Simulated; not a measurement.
Start of a relaxation, B put at a top N site (ZrN, Fm-3m (No. 225), (1 1 1) face):

```yaml
crystal:
  lattice:
    - [6.44759, 0.00000, 0.00000]
    - [-3.22380, 5.58378, 0.00000]
    - [0.00000, 0.00000, 26.89666]
  atoms:
    - { symbol: N, position: [0.16667, 0.33333, 0.31602] }
    - { symbol: N, position: [0.16667, 0.83333, 0.31602] }
    - { symbol: N, position: [0.66667, 0.33333, 0.31602] }
    - { symbol: N, position: [0.66667, 0.83333, 0.31602] }
    - { symbol: Zr, position: [0.33333, 0.16667, 0.36496] }
    - { symbol: Zr, position: [0.33333, 0.66667, 0.36496] }
    - { symbol: Zr, position: [0.83333, 0.16667, 0.36496] }
    - { symbol: Zr, position: [0.83333, 0.66667, 0.36496] }
    - { symbol: N, position: [0.50000, 0.50000, 0.41389] }
    - { symbol: N, position: [0.50000, 0.00000, 0.41389] }
    - { symbol: N, position: [0.00000, 0.50000, 0.41389] }
    - { symbol: N, position: [0.00000, 0.00000, 0.41389] }
    - { symbol: Zr, position: [0.66667, 0.33333, 0.46355] }
    - { symbol: Zr, position: [0.66667, 0.83333, 0.46355] }
    - { symbol: Zr, position: [0.16667, 0.33333, 0.46355] }
    - { symbol: Zr, position: [0.16667, 0.83333, 0.46355] }
    - { symbol: N, position: [0.83333, 0.66667, 0.50825] }
    - { symbol: N, position: [0.83333, 0.16667, 0.50825] }
    - { symbol: N, position: [0.33333, 0.66667, 0.50825] }
    - { symbol: N, position: [0.33333, 0.16667, 0.50825] }
    - { symbol: Zr, position: [0.00000, 0.50000, 0.56993] }
    - { symbol: Zr, position: [0.00000, 0.00000, 0.56993] }
    - { symbol: Zr, position: [0.50000, 0.50000, 0.56993] }
    - { symbol: Zr, position: [0.50000, 0.00000, 0.56993] }
    - { symbol: N, position: [0.16667, 0.83333, 0.59928] }
    - { symbol: N, position: [0.16667, 0.33333, 0.59928] }
    - { symbol: N, position: [0.66667, 0.83333, 0.59928] }
    - { symbol: N, position: [0.66667, 0.33333, 0.59928] }
    - { symbol: B, position: [0.16667, 0.83333, 0.65728] }
```

Level of theory: DFT PBE+D3(BJ), scalar-relativistic, plane waves, PAW. Settings: cutoff 420 eV, Γ-centred mesh 6×6×1 on the computed 29-atom cell, Gaussian smearing of 0.10 eV; no spin polarisation. A dipole correction removes the field between periodic images along c.

Atoms 1, 2, 3, 4, 5, 6, 7, 8, 9, 10, 11, 12 (counted from 1) are held. The cell is fixed. Force threshold 0.03 eV/Å.

Task: Where does it end?

Result: The energy falls by 1.397 eV in 8 steps, to:

```xyz
29
Lattice="6.4476 0.0000 0.0000 -3.2238 5.5838 0.0000 0.0000 0.0000 26.8967" Properties=species:S:1:pos:R:3 pbc="T T T"
N     0.0000    1.8613    8.5000
N    -1.6119    4.6531    8.5000
N     3.2238    1.8613    8.5000
N     1.6119    4.6531    8.5000
Zr    1.6119    0.9306    9.8161
Zr    0.0000    3.7225    9.8161
Zr    4.8357    0.9306    9.8161
Zr    3.2238    3.7225    9.8161
N     1.6119    2.7919   11.1322
N     3.2238    0.0000   11.1322
N    -1.6119    2.7919   11.1322
N     0.0000    0.0000   11.1322
Zr    3.2200    1.8634   12.4518
Zr    1.6119    4.6488   12.4518
Zr    0.0038    1.8634   12.4518
Zr   -1.6119    4.6531   12.4648
N     3.2363    3.7298   13.7347
N     4.8357    0.9306   13.7702
N    -0.0125    3.7298   13.7347
N     1.6119    0.9162   13.7347
Zr   -1.6119    2.7383   15.2466
Zr   -0.0464    0.0268   15.2466
Zr    1.6119    2.7919   15.3109
Zr    3.2702    0.0268   15.2466
N    -1.6119    4.6531   16.3420
N    -0.0173    1.8513   16.1113
N     1.6119    4.6731   16.1113
N     3.2411    1.8513   16.1113
B    -1.6119    4.6531   17.7078
```

The end is the local minimum or symmetric point that this start leads to. The slab is only 7.9 Å thick, so the energy isn't converged with thickness.

Spin polarisation was left out, and a magnetic state may lie lower.

Cost: 1 run of about 15 core-minutes, on Intel Xeon Platinum 8259CL (Skylake/Cascade Lake) (shared hosts).